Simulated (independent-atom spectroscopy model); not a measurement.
## Neutron scattering length density of BaSn₂

Material: BaSn₂, density 5.987 g/cm³ (from a cell in the Crystallography Open Database). Calculated from tabulated bound coherent scattering lengths (real part) and cross sections, with absorption scaled as 1/v; nuclear scattering only.

Wavelength 4 Å.

* Scattering length density: 1.69 × 10⁻⁶ Å⁻²
* Critical q: 0.00920 Å⁻¹
* Absorption coefficient: 0.0503 cm⁻¹
* Incoherent coefficient: 0.00187 cm⁻¹
* N × coherent cross section (no crystal structure): 0.125 cm⁻¹
* 1/e length, absorption and incoherent: 192 mm
* X-ray scattering length density at Cu Kα (rₑNΣf₁, Henke): 42.1 × 10⁻⁶ Å⁻²
